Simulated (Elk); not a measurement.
Wanted: the native input for an Elk 11.2.3 (patched build) run.

```yaml
Task: band structure
Functional: LDA
Potentials_or_basis: APW+lo
rgkmax: 8
k_mesh: 10 × 10 × 10
Occupations: fermi-dirac, width 0.05 eV
Spin: no spin polarisation
Band_path: G-X-W-K-G-L-U-W-L-K
tasks: "[0, 21]"
Muffin-tin_radii: Zr 2.43, B 1.68 bohr
gmaxvr: 14
lmaxapw: 9
lmaxo: 8
nrmtscf: 1.5
nempty: 8
epspot: 1e-06
epsengy: 1e-05
maxscl: 120
tforce: yes
```

The system is ZrB.

```
Zr B
1.0
     0.00000    2.32500    2.32500
     2.32500    0.00000    2.32500
     2.32500    2.32500    0.00000
Zr B
1 1
Direct
  0.00000 0.00000 0.00000
  0.50000 0.50000 0.50000
```

One way to write it, as run:

elk.in

```
tasks
  0
  21

xctype
  3

rgkmax
  8.0

gmaxvr
  14.0

lmaxapw
  9

lmaxo
  8

nrmtscf
  1.5

nempty
  8

epspot
  1e-06

epsengy
  1e-05

maxscl
  120

stype
  3

swidth
  0.001837466

tforce
  .true.

plot1d
  10 80
  0.0 0.0 0.0
  0.5 0.0 0.5
  0.5 0.25 0.75
  0.375 0.375 0.75
  0.0 0.0 0.0
  0.5 0.5 0.5
  0.625 0.25 0.625
  0.5 0.25 0.75
  0.5 0.5 0.5
  0.375 0.375 0.75

sppath
  './'

avec
  0.00000000000 4.39361323975 4.39361323975
  4.39361323975 0.00000000000 4.39361323975
  4.39361323975 4.39361323975 0.00000000000

atoms
  2
  'Zr.in'
  1
  0.0000000000 0.0000000000 0.0000000000   0.000 0.000 0.000
  'B.in'
  1
  0.5000000000 0.5000000000 0.5000000000   0.000 0.000 0.000

ngridk
  10 10 10
```

Zr.in

```
 'Zr'                                       : spsymb
 'zirconium'                                : spname
  -40.0000                                  : spzn
   166291.1793                              : spmass
  0.316228E-06    2.4300    45.9575    600    : rminsp, rmt, rmaxsp, nrmt
  14                                        : nstsp
   1   0   1   2.00000  T                   : nsp, lsp, ksp, occsp, spcore
   2   0   1   2.00000  T
   2   1   1   2.00000  T
   2   1   2   4.00000  T
   3   0   1   2.00000  T
   3   1   1   2.00000  T
   3   1   2   4.00000  T
   3   2   2   4.00000  T
   3   2   3   6.00000  T
   4   0   1   2.00000  F
   4   1   1   2.00000  F
   4   1   2   4.00000  F
   4   2   2   2.00000  F
   5   0   1   2.00000  F
   1                                        : apword
    0.1500   0  F                           : apwe0, apwdm, apwve
   0                                        : nlx
   5                                        : nlorb
   0   2                                    : lorbl, lorbord
    0.1500   0  F                           : lorbe0, lorbdm, lorbve
    0.1500   1  F
   1   2                                    : lorbl, lorbord
    0.1500   0  F                           : lorbe0, lorbdm, lorbve
    0.1500   1  F
   2   2                                    : lorbl, lorbord
    0.1500   0  F                           : lorbe0, lorbdm, lorbve
    0.1500   1  F
   0   2                                    : lorbl, lorbord
    0.1500   0  F                           : lorbe0, lorbdm, lorbve
   -2.0002   0  T
   1   2                                    : lorbl, lorbord
    0.1500   0  F                           : lorbe0, lorbdm, lorbve
   -1.1708   0  T
```

B.in

```
 'B'                                        : spsymb
 'boron'                                    : spname
  -5.00000                                  : spzn
   19707.24742                              : spmass
  0.894427E-06    1.6800    45.4840    300    : rminsp, rmt, rmaxsp, nrmt
   3                                        : nstsp
   1   0   1   2.00000  T                   : nsp, lsp, ksp, occsp, spcore
   2   0   1   2.00000  F
   2   1   1   1.00000  F
   1                                        : apword
    0.1500   0  F                           : apwe0, apwdm, apwve
   0                                        : nlx
   2                                        : nlorb
   0   2                                    : lorbl, lorbord
    0.1500   0  F                           : lorbe0, lorbdm, lorbve
    0.1500   1  F
   1   2                                    : lorbl, lorbord
    0.1500   0  F                           : lorbe0, lorbdm, lorbve
    0.1500   1  F
```

Potentials or basis: APW+lo.

Run with:

```console
$ OMP_NUM_THREADS=2 elk
```

Results of the run:

The band gap along the path is none (metal or under the smearing width) and the density of states at the Fermi level is 1.03 states/eV per cell.

Caveat: some core charge leaks from the spheres.

Run time: 13 s on 2 threads of Arm Neoverse V1, with other jobs on the host, peak memory 0.09 GiB.
